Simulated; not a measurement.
## Zr$_{3}$Sn: reading a single point

```xyz
8
Lattice="5.5986 0.0000 0.0000 0.0000 5.5986 0.0000 0.0000 0.0000 5.5986" Properties=species:S:1:pos:R:3 pbc="T T T"
Sn    0.0000    0.0000    0.0000
Sn    2.7993    2.7993    2.7993
Zr    1.3996    0.0000    2.7993
Zr    2.7993    4.1989    0.0000
Zr    4.1989    0.0000    2.7993
Zr    2.7993    1.3996    0.0000
Zr    0.0000    2.7993    4.1989
Zr    0.0000    2.7993    1.3996
```

Method: PBE, no spin polarisation; PAW, plane waves to 420 eV, 6×6×6 Γ-centred mesh, fermi-dirac occupations (width 0.1 eV), atoms fixed.

(1) Are the atoms at rest?

(2) What does the stress say?

(3) Is it stable against the elements?

(4) Give the Bader charges.

(5) Describe some of the short contacts.

(6) Is there a gap?

Origin: a database entry at a rescaled volume. Caveats: many states at the Fermi level without spin polarisation, so a magnetic state may lie lower.

## Answers

(1) The forces vanish by the symmetry of the sites.

(2) The pressure is 2.5 GPa (compression positive), so with the atoms held at these fractions the cell would first expand.

(3) -0.36 eV an atom against the elements' usual phases (free molecules for gases, crystals otherwise, with no correction for O₂ or N₂), so it is bound against them; other compounds may still compete. Relaxing would lower it.

(4) Bader charges in e: Zr +0.49, Sn -1.48. In the mean Zr gives up most and Sn takes most.

(5) Zr–Zr at 2.80 Å: least valence density 0.31 e/Å³ and ELF 0.26 there. Sn–Zr at 3.13 Å: least valence density 0.19 e/Å³ and ELF 0.22 there. These are pseudo-fields; inside the PAW spheres they differ from the all-electron ones.

(6) It is a metal, with about 11 states/eV a cell as the mean within 0.25 eV of the Fermi level, mostly Zr d (85 %).

Time and hardware: the run behind this (8 atoms in its input) needed 82 s (wall time) on one thread (processor not recorded). The program was a development build.
